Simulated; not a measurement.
OH3Br (R3m) from a database structure, relaxed with r2SCAN+rVV10, was run in a PAW code under altered settings. All numbers are computed, without spin polarisation but where a row says otherwise.

```xyz
5
Lattice="3.2155 -2.5218 0.1449 3.2155 2.5218 0.1449 -1.4173 0.0000 3.8354" Properties=species:S:1:pos:R:3 pbc="T T T"
H     1.5224    0.0000    1.4453
H     2.1125   -0.8275    2.7516
H     2.1125    0.8275    2.7516
Br   -1.3610    0.0000    3.7965
O     2.2243    0.0000    2.1768
```

The base run's other keys:
```yaml
kpoints:
  mp_grid: { grid: [4, 4, 4] }
hamiltonian:
  xc: hse06
scf:
  occupations: { method: fixed }
  n_extra_bands: 5
```

It takes 13 iterations with 1239 plane waves at 420 eV and 24 k points, and leaves a mean stress of +0.72 GPa. The gap over this mesh is 5.666 eV. It ran on 4 threads of Arm Neoverse V2, on a shared host.

Outcomes, with energy and stress as changes against the base:
```csv
setting,outcome,ΔF (meV/atom),Δ mean stress (GPa),gap on the mesh (eV),iterations,wall time
"PBE hybrid, exx coeff 0.4, omega 0.3 1/Å",converged,–,-0.9,6.058,15,12 s
scf.occupations: cold 0.001,converged,0.0,0.0,5.666,12,11 s
```
A dash marks a value that wasn't obtained or can't be compared. Stress is positive in compression. The base took 11 s.

- PBE hybrid, exx coeff 0.4, omega 0.3 1/Å. That is 40 % exact exchange, screened with ω = 0.3 1/Å, against HSE06's 25 % screened at 0.208 1/Å. The mean stress moves by -0.9 GPa and the gap on the mesh by +0.392 eV (to 6.058). Totals of different functionals aren't comparable.

Within 1 meV an atom, 0.1 GPa and 0.005 eV of the base stay: scf.occupations: cold 0.001.

Spin-orbit coupling is left out.

The stress of a hybrid is loosely converged in these runs.

The meshes of the hybrids are coarse, so their gaps aren't converged to the digits shown.
